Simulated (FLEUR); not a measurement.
# NbB2 (P6/mmm) in FLEUR: convergence with lnonsphr

Aim: find how far lnonsphr must go before the results for NbB2 settle, at LDA. This setting moves, with any that are tied to it; all else stays.

Program: FLEUR MaX-R8.1 (later development tree). These are calculated values, not measurements. Logs are shortened: lines on timing, memory, paths and dates and some standing lists are left out, and cuts for length are marked.

**1. Starting point**

The structure is hexagonal, space group P6/mmm (No. 191). The conventional cell has a = 3.086 Å, b = 3.086 Å, c = 3.306 Å, α = 90.00°, β = 90.00°, γ = 120.00°. Around Nb (site symmetry 6/mmm) lie 12 B at 2.43 Å. B (site symmetry -6m2) has 3 B at 1.78 Å as nearest neighbours.

**2. With lnonsphr 2**

Contents of inp.xml:

```xml
<?xml version="1.0" encoding="UTF-8" standalone="no"?>
<fleurInput fleurInputVersion="0.39">
   <comment>
      NbB2                                                                                                
   </comment>
   <calculationSetup>
      <cutoffs Kmax="4.68" Gmax="14.5" GmaxXC="14.5" numbands="0"/>
      <scfLoop itmax="60" minDistance="0.00001" maxIterBroyd="15" imix="Anderson" alpha="0.05" precondParam="0.0" spinf="2.0" sdNocoIR="T"/>
      <coreElectrons ctail="T" frcor="F" kcrel="0" coretail_lmax="0"/>
      <xcFunctional name="vwn" relativisticCorrections="F"/>
      <magnetism jspins="1"/>
      <soc l_soc="F" theta="0.0" phi="0.0" spav="F"/>
      <expertModes spex="0" secvar="F"/>
      <geometryOptimization l_f="T" forcealpha="1.0" forcemix="BFGS" epsdisp="0.0005" epsforce="0.0002"/>
      <ldaU l_linMix="F" mixParam="0.05" spinf="1.0"/>
   </calculationSetup>
   <cell>
      <bzIntegration valenceElectrons="19.0" mode="hist" fermiSmearingEnergy="0.00183747">
         <kPointListSelection listName="default-1"/>
         <!-- k-points included here -->
         <xi:include xmlns:xi="http://www.w3.org/2001/XInclude" href="kpts.xml"> </xi:include>
      </bzIntegration>
      <!-- symmetry operations included here -->
      <xi:include xmlns:xi="http://www.w3.org/2001/XInclude" href="sym.xml"> </xi:include>
      <bulkLattice scale="1.0">
         <bravaisMatrix>
            <row-1>    5.8316948205155992     0.0000000000000000     0.0000000000000000</row-1>
            <row-2>   -2.9158474102577996     5.0503958617247457     0.0000000000000000</row-2>
            <row-3>    0.0000000000000000     0.0000000000000000     6.2474345679275993</row-3>
         </bravaisMatrix>
      </bulkLattice>
   </cell>
   <atomSpecies>
      <species name="Niobium (Nb)" element="Nb" atomicNumber="41">
         <mtSphere radius="2.66" gridPoints="879" logIncrement="0.015"/>
         <atomicCutoffs lmax="10" lnonsphr="2"/>
         <electronConfig flipSpins="F">
            <coreConfig>(1s1/2) (2s1/2) (2p1/2) (2p3/2) (3s1/2) (3p1/2) (3p3/2) (3d3/2) (3d5/2)</coreConfig>
            <valenceConfig>(4s1/2) (4p1/2) (4p3/2) (5s1/2) (4d3/2) (4d5/2)</valenceConfig>
            <stateOccupation state="(5s1/2)" spinUp="0.500000" spinDown="0.500000"/>
            <stateOccupation state="(4d3/2)" spinUp="0.800000" spinDown="0.800000"/>
            <stateOccupation state="(4d5/2)" spinUp="1.200000" spinDown="1.200000"/>
         </electronConfig>
         <energyParameters s="5" p="5" d="4" f="4"/>
         <lo type="SCLO" l="0" n="4" eDeriv="0"/>
         <lo type="SCLO" l="1" n="4" eDeriv="0"/>
         <lo type="SCLO" l="1" n="4" eDeriv="1"/>
         <lo type="SCLO" l="2" n="4" eDeriv="2"/>
         <lo type="SCLO" l="3" n="4" eDeriv="2"/>
      </species>
      <species name="Boron (B)" element="B" atomicNumber="5">
         <mtSphere radius="1.54" gridPoints="517" logIncrement="0.02"/>
         <atomicCutoffs lmax="8" lnonsphr="2"/>
         <electronConfig flipSpins="F">
            <coreConfig>(1s1/2)</coreConfig>
            <valenceConfig>(2s1/2) (2p1/2) (2p3/2)</valenceConfig>
            <stateOccupation state="(2p1/2)" spinUp="0.166667" spinDown="0.166667"/>
            <stateOccupation state="(2p3/2)" spinUp="0.333333" spinDown="0.333333"/>
         </electronConfig>
         <energyParameters s="2" p="2" d="3" f="4"/>
         <lo type="SCLO" l="0" n="2" eDeriv="2"/>
         <lo type="SCLO" l="1" n="2" eDeriv="2"/>
         <lo type="SCLO" l="2" n="3" eDeriv="2"/>
      </species>
   </atomSpecies>
   <atomGroups>
      <atomGroup species="Niobium (Nb)">
         <relPos label="                   1">.0000000000 .0000000000 .0000000000</relPos>
         <force calculate="T" relaxXYZ="TTT"/>
      </atomGroup>
      <atomGroup species="Boron (B)">
         <relPos label="                   2">-1.000/3.000 1.000/3.000 1.000/2.000</relPos>
         <relPos label="                   3">1.000/3.000 -1.000/3.000 1.000/2.000</relPos>
         <force calculate="T" relaxXYZ="TTT"/>
      </atomGroup>
   </atomGroups>
   <output dos="F" band="F" slice="F">
      <checks vchk="F" cdinf="F"/>
      <bandDOS minEnergy="-.5*Htr" maxEnergy="0.5*Htr" sigma="0.015" storeEVData="T"/>
      <vacuumDOS vacdos="F" integ="F" star="F" nstars="0" locx1="0.0" locy1="0.0" locx2="0.0" locy2="0.0" nstm="0" tworkf="0.0"/>
      <unfoldingBand unfoldBand="F" supercellX="1" supercellY="1" supercellZ="1"/>
      <plotting iplot="0" polar="F">
         <plot TwoD="T" vec1="  1.0  0.0  0.0" vec2="  0.0  1.0  0.0" vec3="  0.0  0.0  1.0" zero="  0.0  0.0  0.0" file="plot"/>
      </plotting>
      <chargeDensitySlicing numkpt="0" minEigenval="0.0" maxEigenval="0.0" nnne="0" pallst="F"/>
      <specialOutput eonly="F"/>
      <moessbauerParams electricFieldGradient="T" isomerShift="T" coreHyperfine="T" valenceHyperfine="T"/>
      <magneticCircularDichroism mcd="F" energyLo="-10.0" energyUp="0.0"/>
   </output>
  <!-- We include the file relax.xml here to enable relaxations (see documentation) -->
  <xi:include xmlns:xi="http://www.w3.org/2001/XInclude" href="relax.xml"> <xi:fallback/> </xi:include>
</fleurInput>
```

Contents of crystal.txt:

```
NbB2
&input cartesian=F /
3.0860000000  0.0000000000  0.0000000000
-1.5430000000  2.6725543961  0.0000000000
0.0000000000  0.0000000000  3.3060000000
1.8897261246
1.0 1.0 1.0

3
41 0.0000000000  0.0000000000  0.0000000000
5 0.6666666667  0.3333333333  0.5000000000
5 0.3333333333  0.6666666667  0.5000000000

&kpt div1=8 div2=8 div3=6 gamma=T /
```

Potentials or basis: all-electron, FLAPW.

Run with:

```console
> inpgen -f crystal.txt -profile fastHighL
> # inp.xml edited to the form shown
> fleur_MPI
```

Run time: 2.8 s. Hardware: 1 thread of Arm Neoverse V2, shared host; peak memory 0.05 GiB.

The program refused the input.

**3. With lnonsphr 3**

Changes to inp.xml since step 2:

```diff
@@ -35,3 +35,3 @@
          <mtSphere radius="2.66" gridPoints="879" logIncrement="0.015"/>
-         <atomicCutoffs lmax="10" lnonsphr="2"/>
+         <atomicCutoffs lmax="10" lnonsphr="3"/>
          <electronConfig flipSpins="F">
@@ -52,3 +52,3 @@
          <mtSphere radius="1.54" gridPoints="517" logIncrement="0.02"/>
-         <atomicCutoffs lmax="8" lnonsphr="2"/>
+         <atomicCutoffs lmax="8" lnonsphr="3"/>
          <electronConfig flipSpins="F">
```

crystal.txt is that of step 2.

Potentials or basis: all-electron, FLAPW.

Run with:

```console
> inpgen -f crystal.txt -profile fastHighL
> # inp.xml edited to the form shown
> fleur_MPI
```

The program printed:

```text
Welcome to FLEUR        (www.flapw.de)
      MaX-Release 8.1          (www.max-centre.eu)

 ========== k-point set info ==========
 Selected k-point list: default-1
 k-point list type: mesh
 8 x 8 x 6
 Number of k points: 40

 ------------Calculation Setup---------------------------
 Number of MPI-tasks      :            1
 Number of PE/node        :            1
 Number of OMP-threads    :            1
 Most efficient MPI parallelization for:
           1           2           4           5           8          10          20          40
 Additional eigenvalue parallelization possible
 Number of basis functions:          432
 Approximate size of matrices (H+S) per k-point:         0.003 GB
 --------------------------------------------------------
 Iteration:     1   Distance:      25.01954207 me/bohr^3
 Iteration:     2   Distance:      21.53033780 me/bohr^3
 Iteration:     3   Distance:       7.85808945 me/bohr^3
 Iteration:     4   Distance:       7.17648041 me/bohr^3
 Iteration:     5   Distance:       1.61089225 me/bohr^3
 Iteration:     6   Distance:       1.52998556 me/bohr^3
 Iteration:     7   Distance:       0.17235956 me/bohr^3
 Iteration:     8   Distance:       0.28455371 me/bohr^3
 Iteration:     9   Distance:       0.06534370 me/bohr^3
 Iteration:    10   Distance:       0.03347694 me/bohr^3
 Iteration:    11   Distance:       0.00302150 me/bohr^3
 Iteration:    12   Distance:       0.00133108 me/bohr^3
 Iteration:    13   Distance:       0.00058869 me/bohr^3
 Iteration:    14   Distance:       0.00006262 me/bohr^3
 Iteration:    15   Distance:       0.00001557 me/bohr^3
 Iteration:    16   Distance:       0.00001376 me/bohr^3
 Iteration:    17   Distance:       0.00000656 me/bohr^3

 ********************************************************************
 Run finished successfully
 Stop message:
   Structural relaxation: Done
 ********************************************************************
```

It took 41 s on 1 thread of Arm Neoverse V2, shared host; peak memory 0.05 GiB.

Results:

```
Free energy                                           : -105193.7191 eV
Band gap on the k mesh                                : none (metal or under the smearing width)
Valence electrons inside the program's atomic spheres : Nb 11.87; B 1.47 (radii Nb 2.66, B 1.54 bohr)
```

**4. With lnonsphr 4**

Changes to inp.xml since step 3:

```diff
@@ -35,3 +35,3 @@
          <mtSphere radius="2.66" gridPoints="879" logIncrement="0.015"/>
-         <atomicCutoffs lmax="10" lnonsphr="3"/>
+         <atomicCutoffs lmax="10" lnonsphr="4"/>
          <electronConfig flipSpins="F">
@@ -52,3 +52,3 @@
          <mtSphere radius="1.54" gridPoints="517" logIncrement="0.02"/>
-         <atomicCutoffs lmax="8" lnonsphr="3"/>
+         <atomicCutoffs lmax="8" lnonsphr="4"/>
          <electronConfig flipSpins="F">
```

crystal.txt is that of step 3.

Run with:

```console
> inpgen -f crystal.txt -profile fastHighL
> # inp.xml edited to the form shown
> fleur_MPI
```

Wall time 42 s (1 thread of Arm Neoverse V2, shared host); peak memory 0.05 GiB.

Results:

- Free energy: -105193.7917 eV
- Band gap on the k mesh: none (metal or under the smearing width)
- Valence electrons inside the program's atomic spheres: Nb 11.87; B 1.47 (radii Nb 2.66, B 1.54 bohr)

**5. With lnonsphr 5**

Changes to inp.xml since step 4:

```diff
@@ -35,3 +35,3 @@
          <mtSphere radius="2.66" gridPoints="879" logIncrement="0.015"/>
-         <atomicCutoffs lmax="10" lnonsphr="4"/>
+         <atomicCutoffs lmax="10" lnonsphr="5"/>
          <electronConfig flipSpins="F">
@@ -52,3 +52,3 @@
          <mtSphere radius="1.54" gridPoints="517" logIncrement="0.02"/>
-         <atomicCutoffs lmax="8" lnonsphr="4"/>
+         <atomicCutoffs lmax="8" lnonsphr="5"/>
          <electronConfig flipSpins="F">
```

crystal.txt is that of step 4.

Run with:

```console
> inpgen -f crystal.txt -profile fastHighL
> # inp.xml edited to the form shown
> fleur_MPI
```

Wall time 43 s (1 thread of Arm Neoverse V2, shared host); peak memory 0.05 GiB.

What came out:

```
Free energy                                           : -105193.8132 eV
Band gap on the k mesh                                : none (metal or under the smearing width)
Valence electrons inside the program's atomic spheres : Nb 11.87; B 1.47 (radii Nb 2.66, B 1.54 bohr)
```

**6. With lnonsphr 6**

Changes to inp.xml since step 5:

```diff
@@ -35,3 +35,3 @@
          <mtSphere radius="2.66" gridPoints="879" logIncrement="0.015"/>
-         <atomicCutoffs lmax="10" lnonsphr="5"/>
+         <atomicCutoffs lmax="10" lnonsphr="6"/>
          <electronConfig flipSpins="F">
@@ -52,3 +52,3 @@
          <mtSphere radius="1.54" gridPoints="517" logIncrement="0.02"/>
-         <atomicCutoffs lmax="8" lnonsphr="5"/>
+         <atomicCutoffs lmax="8" lnonsphr="6"/>
          <electronConfig flipSpins="F">
```

crystal.txt is that of step 5.

Potentials or basis: all-electron, FLAPW.

Run with:

```console
> inpgen -f crystal.txt -profile fastHighL
> # inp.xml edited to the form shown
> fleur_MPI
```

Wall time 45 s (1 thread of Arm Neoverse V2, shared host); peak memory 0.05 GiB.

Results:

```
Free energy                                           : -105193.8304 eV
Band gap on the k mesh                                : none (metal or under the smearing width)
Valence electrons inside the program's atomic spheres : Nb 11.87; B 1.47 (radii Nb 2.66, B 1.54 bohr)
```

**7. With lnonsphr 8**

Changes to inp.xml since step 6:

```diff
@@ -35,3 +35,3 @@
          <mtSphere radius="2.66" gridPoints="879" logIncrement="0.015"/>
-         <atomicCutoffs lmax="10" lnonsphr="6"/>
+         <atomicCutoffs lmax="10" lnonsphr="8"/>
          <electronConfig flipSpins="F">
@@ -52,3 +52,3 @@
          <mtSphere radius="1.54" gridPoints="517" logIncrement="0.02"/>
-         <atomicCutoffs lmax="8" lnonsphr="6"/>
+         <atomicCutoffs lmax="8" lnonsphr="8"/>
          <electronConfig flipSpins="F">
```

crystal.txt is that of step 6.

Run with:

```console
> inpgen -f crystal.txt -profile fastHighL
> # inp.xml edited to the form shown
> fleur_MPI
```

Run time: 52 s. Hardware: 1 thread of Arm Neoverse V2, shared host; peak memory 0.05 GiB.

Results:

```yaml
Free_energy: -105193.8361 eV
Band_gap_on_the_k_mesh: none (metal or under the smearing width)
Valence_electrons_inside_the_program's_atomic_spheres: Nb 11.87; B 1.47 (radii Nb 2.66, B 1.54 bohr)
```

**8. Summary**

| lnonsphr | energy less the tightest run, at zero smearing (meV/atom) | SCF cycles | CPU time (s) | peak memory (GiB) |
| --- | --- | --- | --- | --- |
| 2 | refused | - | - | - |
| 3 | 38.96 | 18 | 41 | 0.05 |
| 4 | 14.80 | 18 | 42 | 0.05 |
| 5 | 7.62 | 18 | 43 | 0.05 |
| 6 | 1.88 | 18 | 45 | 0.05 |
| 8 | 0.00 | 18 | 52 | 0.05 |

Not settled before the last step: the energy (to 1 meV/atom). The tightest run that finished is the yardstick and may itself not be fully converged.
